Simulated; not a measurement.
# MnIr (R-3m): single point with PBEsol

Aim: the single point of MnIr with PBEsol.

Everything below comes from runs of the program. Logs are shortened: lines on timing, memory, paths and dates and some standing lists are left out, and cuts for length are marked.

### Step 1. The undisturbed crystal

Symmetry: R-3m, No. 166, trigonal system. The conventional cell has a = 2.649 Å, b = 2.649 Å, c = 12.720 Å, α = 90.00°, β = 90.00°, γ = 120.00°. Ir (site symmetry -3m) has 6 Mn at 2.61 Å and 6 Ir at 2.65 Å as nearest neighbours. Around Mn (site symmetry -3m) lie 6 Ir at 2.61 Å and 6 Mn at 2.65 Å.

The cell comes from a database or a generator and needn't be the stable form of this composition.

### Step 2. Single point, PBEsol, collinear spin, ferromagnetic start (strain_xy = 0)

Input file input.yaml:

```yaml
crystal:
  lattice:
    - [1.3245967099, 0.764756267, 4.2398614195]
    - [-1.3245967099, 0.764756267, 4.2398614195]
    - [0.0, -1.5295125341, 4.2398614195]
  atoms:
    - { symbol: Ir, position: [0.0, 0.0, 0.0], spin: 0.6 }
    - { symbol: Mn, position: [0.5, 0.5, 0.5], spin: 4.0 }
kpoints:
  mp_grid: { grid: [12, 12, 12] }
scf:
  occupations: { method: fermi_dirac, width: 0.05 }
hamiltonian:
  xc: pbesol
  pseudopotentials: { kind: all_electron, lapw: { basis_error: 0.001 } }
magnetization:
  spin_polarized: true
output:
  forces: true
  stress: true
  eigenvalues: true
```

Potentials or basis: all-electron LAPW, scalar-relativistic.

Command:

```sh
$ dft run input.yaml --threads 2 --pin off --max-ram 6144MiB --backend cpu --events-out ev --progress --plain --runs-dir out
```

Log:

```text
Warning: RAYON_NUM_THREADS=2 ignored (pool sized by the plan → 2); use --threads N
LAPW: plane waves up to 8.878 Å⁻¹, error target 1.0e-3 eV per atom; small_component_spin mean_spin; Mn in spheres of 1.290 Å, 15 of its electrons in bands, Dirac shells []; Ir in spheres of 1.325 Å, 41 of its electrons in bands, Dirac shells [] (how accurate: hamiltonian.pseudopotentials.lapw.basis_error, Limitations)
Engine: dft, x86_64-unknown-linux-gnu
Pseudopotentials: kind: all_electron
Pseudopotential: Ir, LAPW, valence charge 41, lapw/all_electron/scalar/gaussian/Ir, Koelling and Harmon's equation, gaussian nucleus
Pseudopotential: Mn, LAPW, valence charge 15, lapw/all_electron/scalar/gaussian/Mn, Koelling and Harmon's equation, gaussian nucleus
Functional definition: PBEsol
  exchange = pbesol_x
  correlation = pbesol_c
Crystal: 2 atoms, lattice volume = 25.770 Å³
Basis set: ecut = 300.322711523558 eV, 323 PW (Γ), FFT grids on a1−a3, a2−a3, a3, exchange–correlation at level 2
Bands: 37, of which v1, the nominal top of the filled ones, is band 28 counted from 1 (27 counted from 0)
Symmetry: 12 space group operations
Space group: R-3m (ITA 166), of the structure as read, at distance tolerance 3.0e-5 Å
Magnetic group: BNS 166.97 (UNI 1327), of the structure as read, at distance tolerance 3.0e-5 Å
k-points: 189 of 1728
Non-local potential: Ir, projectors of the file, none
Non-local potential: Mn, projectors of the file, none
Initial density: superposition of atomic densities (chi_scale 0.1, normalization cell)
Starting moments: Σ|m| = 4.6 μB on 2 of 2 sites
Initial wavefunctions: plane waves of lowest kinetic energy (no species holds an atomic orbital)
Functional: x = pbesol(κ = 0.804, μ = 0.12345679012345678), c = pbesol(β = 0.046)
iter 1 solved again at ethr=7.41e-4 eV; its pass at ethr=1.00e-1 eV (dr2=4.15e-1 eV) is discarded
SCF iter   1: F=—  HF=-516388.205032 eV  |F-HF|=—  |Δ(HF+E_count)|=         —  Δρ=6.73e-2 (↑6.34e-2 ↓6.73e-2)  dr2=4.15e-1  dr2_m=9.69e-1  M=1.924 μB ∫|m|=2.056 μB  β_m=0.30  ethr=7.41e-4  ⟨swp⟩=2.4  Hψ=89604  notcnv=0
Mixer restart at iter 1: flushing history
preconditioner: auto → Kerker (q_TF=auto, 3.105 Å⁻¹)  [metal: Δε(μ)=0.004 eV  Ē_g=12.131 eV  σ=0.050 eV  W_gap=0.02  n_scr=16 (ndim 8)  ℏωp=29.3 eV  f_vac=0.000  D(μ)=2.88/eV (n_scr^D=36)]
spin=Collinear: Kerker preconditioning applied to the charge; magnetization (m = ρ↑ − ρ↓) channel mixes plain (no charge-response kernel on spin).
SCF iter   2: F=—  HF=-516388.082643 eV  |F-HF|=—  |Δ(HF+E_count)|=   1.22e-1  Δρ=5.23e-2 (↑4.71e-2 ↓5.23e-2)  dr2=3.07e-1  dr2_m=5.60e-1  M=1.785 μB ∫|m|=1.927 μB  β_m=0.65  ethr=7.41e-4  ⟨swp⟩=2.0  Hψ=42340  notcnv=0
SCF iter   3: F=—  HF=-516388.111047 eV  |F-HF|=—  |Δ(HF+E_count)|=   2.84e-2  Δρ=1.80e-2 (↑1.80e-2 ↓7.92e-3)  dr2=5.91e-2  dr2_m=3.29e-2  M=1.091 μB ∫|m|=1.238 μB  β_m=0.55  ethr=5.49e-4  ⟨swp⟩=2.9  Hψ=41989  notcnv=0
SCF iter   4: F=—  HF=-516387.906408 eV  |F-HF|=—  |Δ(HF+E_count)|=   2.05e-1  Δρ=3.94e-3 (↑3.94e-3 ↓3.57e-3)  dr2=1.96e-2  dr2_m=2.11e-3  M=1.223 μB ∫|m|=1.404 μB  β_m=0.54  ethr=1.06e-4  ⟨swp⟩=2.3  Hψ=42496  notcnv=0
iter 5 solved again at ethr=2.82e-6 eV; its pass at ethr=3.51e-5 eV (dr2=1.58e-3 eV) is discarded
SCF iter   5: F=—  HF=-516387.900115 eV  |F-HF|=—  |Δ(HF+E_count)|=         —  Δρ=1.59e-3 (↑1.59e-3 ↓1.34e-3)  dr2=1.58e-3  dr2_m=2.30e-4  M=1.215 μB ∫|m|=1.387 μB  β_m=0.61  ethr=2.82e-6  ⟨swp⟩=2.0  Hψ=67113  notcnv=0
the basis was enlarged: its passes take 1.8 MiB over the memory plan, 2 of 2 planned eigensolver slots
SCF iter   6: F=—  HF=-516387.901083 eV  |F-HF|=—  |Δ(HF+E_count)|=   9.68e-4  Δρ=1.30e-3 (↑8.12e-4 ↓1.30e-3)  dr2=2.32e-3  dr2_m=1.18e-4  M=1.215 μB ∫|m|=1.384 μB  β_m=0.72  ethr=2.82e-6  ⟨swp⟩=2.0  Hψ=39234  notcnv=0
SCF iter   7: F=—  HF=-516387.900716 eV  |F-HF|=—  |Δ(HF+E_count)|=   3.66e-4  Δρ=5.23e-4 (↑5.23e-4 ↓5.12e-4)  dr2=9.57e-4  dr2_m=3.79e-6  M=1.207 μB ∫|m|=1.372 μB  β_m=0.67  ethr=2.82e-6  ⟨swp⟩=2.0  Hψ=38912  notcnv=0
SCF iter   8: F=—  HF=-516387.900630 eV  |F-HF|=—  |Δ(HF+E_count)|=   8.63e-5  Δρ=3.56e-4 (↑3.56e-4 ↓1.99e-4)  dr2=2.16e-4  dr2_m=4.99e-6  M=1.204 μB ∫|m|=1.367 μB  β_m=0.64  ethr=1.71e-6  ⟨swp⟩=2.0  Hψ=38778  notcnv=0
SCF iter   9: F=—  HF=-516387.900605 eV  |F-HF|=—  |Δ(HF+E_count)|=   2.52e-5  Δρ=8.56e-5 (↑8.56e-5 ↓2.68e-5)  dr2=5.62e-6  dr2_m=5.16e-7  M=1.203 μB ∫|m|=1.365 μB  β_m=0.82  ethr=3.85e-7  ⟨swp⟩=2.0  Hψ=39236  notcnv=0
SCF iter  10: F=—  HF=-516387.900605 eV  |F-HF|=—  |Δ(HF+E_count)|=   1.44e-7  Δρ=2.66e-5 (↑1.62e-5 ↓2.66e-5)  dr2=4.75e-7  dr2_m=8.39e-8  M=1.204 μB ∫|m|=1.367 μB  β_m=0.77  ethr=1.00e-8  ⟨swp⟩=2.0  Hψ=39234  notcnv=0
SCF iter  11: F=—  HF=-516387.900605 eV  |F-HF|=—  |Δ(HF+E_count)|=   6.09e-8  Δρ=3.89e-6 (↑3.89e-6 ↓3.06e-6)  dr2=3.67e-9  dr2_m=1.61e-9  M=1.203 μB ∫|m|=1.366 μB  β_m=0.84  ethr=8.48e-10  ⟨swp⟩=2.0  Hψ=39234  notcnv=0
SCF iter  12: F=—  HF=-516387.900605 eV  |F-HF|=—  |Δ(HF+E_count)|=   1.04e-8  Δρ=1.35e-6 (↑1.35e-6 ↓1.08e-6)  dr2=1.65e-9  dr2_m=2.16e-11  M=1.203 μB ∫|m|=1.366 μB  β_m=0.92  ethr=6.55e-12  ⟨swp⟩=2.5  Hψ=39627  notcnv=0
SCF iter  13: F=-516387.900605 eV  HF=-516387.900605 eV  |F-HF|=6.98e-10  |Δ(HF+E_count)|=  1.75e-10  Δρ=4.27e-7 (↑4.27e-7 ↓3.73e-7)  dr2=2.44e-10  dr2_m=6.64e-13  M=1.203 μB ∫|m|=1.366 μB  ethr=6.22e-12 (applied; sched 2.94e-12)  ⟨swp⟩=2.0  Hψ=39234  notcnv=0
SCF 1 converged in 13 iterations: F = -516387.900605 eV  dr2 = 2.44e-10
SCF converged after 13 iterations
Magnetization: 1.2034 μB (28.6017 up, 27.3983 down)
Absolute magnetization: 1.3665 μB (∫|ρ↑−ρ↓|)
Spin contamination: 0.0701 ħ² per cell (⟨S²⟩ above its minimum at these occupations)
Per-site moments (μB) at R_I (Å): [(-0.06380560470017826, 1.324596690166193), (1.2648825169710527, 1.2895025050325377)]
Free energy (F): -516387.900605 eV
Harris-Foulkes:  -516387.900605 eV  (|F-HF|=6.98e-10)
Internal energy: -516387.880016 eV  (E = F + TS)
E sigma→0 (E₀):  -516387.890310 eV
Entropy (-TS):   -0.020589 eV (-10.294 meV/atom)
Fermi energy:    25.883580 eV
--- Per-component energies (eV) ---
  E_band       = -3180.829821
  E_kinetic    = 580512.879571
  E_xc         = -10729.789889
  E_electrostatic = -1086170.969698  (all electrons and nuclei)
  E_smearing   = -0.020589  (= −TS)
  E_closure    = 0.000000  (closes the sum)
  E_atoms      = -516367.498270  (free atoms, spherical and without spin; not in F)
  Σ components = -516387.900605   (vs F -516387.900605, Δ=0.00e0)
  Basis errors (estimates in eV, not in F): energy 1.9e-4 per atom: plane waves 1.5e-4 (7.7e-5 summed), levels above the bands 7.1e-151, relativity 3.5e-8, radial functions 3.4e-5, core shells 8.4e-7; eigenvalues (radial functions only) 2.8e-6; not estimated: angular momenta, meshes, grids; target (lapw.basis_error) 1.0e-3; muffin-tin radii Mn 1.290 Å, Ir 1.325 Å
--- Forces (eV/Å), atoms counted from 1 ---
  atom   1  Ir    -0.00000000     0.00000000    -0.00000000
  atom   2  Mn     0.00000000     0.00000000    -0.00000000
  max |Σ_I F_I| component: 2.10e-30 eV/Å
--- Stress (GPa, compression-positive) ---
       -7.472234       0.000000       0.000000
       -0.000000      -7.472234       0.000000
        0.000000       0.000000      -8.234713
  P = ⅓ Tr σ = -7.7264 GPa (-77.264 kbar)
--- Band table (eV; the first three rows and the last of 378) ---
  k-point 0 ↑: bands = ["-259.2722", "-259.2722", "-259.2700", "-259.2457", "-259.2457", "-66.8002", "-53.7742", "-31.1677", "-31.1520", "-31.1415", "-31.1339", "-31.1339", "-31.1274", "-31.1274", "-23.7178", "-23.2892", "-23.2892", "-22.6021", "-22.4194", "-22.4194", "15.7738", "19.2739", "22.2558", "22.2558", "23.7932", "23.7932", "23.8513", "25.3074", "25.3074", "25.7649", "26.9545", "26.9545", "33.9377", "40.4503", "43.1422", "46.2880", "46.2880"]
  k-point 1 ↑: bands = ["-259.2722", "-259.2722", "-259.2700", "-259.2457", "-259.2457", "-66.7960", "-53.7712", "-31.1672", "-31.1527", "-31.1413", "-31.1342", "-31.1339", "-31.1274", "-31.1272", "-23.7037", "-23.3426", "-23.3017", "-22.6068", "-22.4401", "-22.4245", "16.0695", "19.4756", "22.0625", "22.4824", "23.4759", "23.8552", "23.9278", "24.9698", "25.1978", "25.3422", "26.8676", "28.1076", "33.9378", "40.9834", "43.2469", "45.1332", "46.1937"]
  k-point 2 ↑: bands = ["-259.2722", "-259.2722", "-259.2700", "-259.2457", "-259.2457", "-66.7848", "-53.7630", "-31.1659", "-31.1548", "-31.1406", "-31.1350", "-31.1340", "-31.1276", "-31.1267", "-23.6645", "-23.4872", "-23.3358", "-22.6205", "-22.4964", "-22.4384", "16.8907", "20.0067", "21.6516", "22.6387", "23.1132", "24.0203", "24.0474", "24.3306", "24.9552", "25.4719", "26.6419", "29.7342", "34.0635", "41.3771", "43.1379", "43.8718", "45.0804"]
  k-point 188 ↓: bands = ["-259.2786", "-259.2786", "-259.2744", "-259.2487", "-259.2487", "-66.8289", "-52.4104", "-31.1789", "-31.1580", "-31.1437", "-31.1436", "-31.1436", "-31.1332", "-31.1332", "-23.6458", "-23.3149", "-23.3149", "-21.3748", "-21.0955", "-21.0955", "16.8740", "20.0443", "21.8984", "22.5011", "22.5011", "24.4921", "25.4103", "25.4103", "25.5616", "25.5616", "26.8248", "26.8248", "39.4980", "41.2578", "42.6958", "46.8952", "48.2949"]
```

Run time: 98 s. Hardware: 2 threads of Intel Xeon Platinum 8259CL at 2.50GHz (Skylake/Cascade Lake), shared host; peak memory 1.2 GiB.

Results:

```
Free energy            : -516387.9006 eV
Pressure               : -7.7 GPa
Band gap on the k mesh : none (metal or under the smearing width)
Net moment             : 1.20 μB per cell
Absolute moment        : 1.37 μB per cell
Site moments           : Ir -0.06; Mn +1.26 μB
```

Caveat: the moment fell far below its start of 4 μB, so a state of higher moment may lie lower in energy.
